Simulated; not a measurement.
## Loss of H2O from LiHC2O4 with H2O

Level of theory: DFT PBE+D3(BJ), scalar-relativistic, plane waves, PAW.

Plane waves to 420 eV, a k mesh through Γ of 6×4×4 on the computed 11-atom cell and Gaussian smearing (0.02 eV); no spin polarisation for the host; each changed cell takes a mesh and smearing chosen by its own gap and starts from the host's moments or customary ones, or runs without spin. Cells and atoms are relaxed to the nearest stationary point that keeps the symmetry of their start (forces under 0.02 to 0.04 eV/Å, stress under 0.1 to 0.2 GPa); energies are at zero smearing, without zero-point or thermal terms.

Relaxed crystal, with 1 H2O in the cell:

```
CELL_PARAMETERS angstrom
3.41014 -0.09632 0.02527
0.91827 4.98274 0.03739
0.52656 1.07825 6.00569
ATOMIC_POSITIONS crystal
Li 0.91850 0.13135 0.29957
H 0.63905 0.34624 0.72954
H 0.31106 0.50536 0.34641
H 0.37088 0.46204 0.09958
C 0.99078 0.99193 0.80653
C 0.21036 0.75828 0.69243
O 0.00558 0.99234 0.00508
O 0.79595 0.18085 0.66045
O 0.16975 0.77607 0.48888
O 0.41821 0.56915 0.81819
O 0.36910 0.36026 0.25547
```

Cases: (1) atoms 3, 4, 11 removed.

**Question.** What does it cost to move each H2O into the gas, before and after the rest relaxes?

**Answer.**
```csv
case,H2O removed,left,frozen (eV each),relaxed (eV each),relaxed (kJ/mol),ΔV (%),space group,gap (eV)
1,1,LiHC2O4,1.80,1.03,99,-17.2,P1,3.15
```

The emptied cells are the nearest stationary points found and need not be the stable phases of those compositions.

Cost: 2 runs of about 4.4 core-minutes in all, on Arm Neoverse V2 (shared hosts).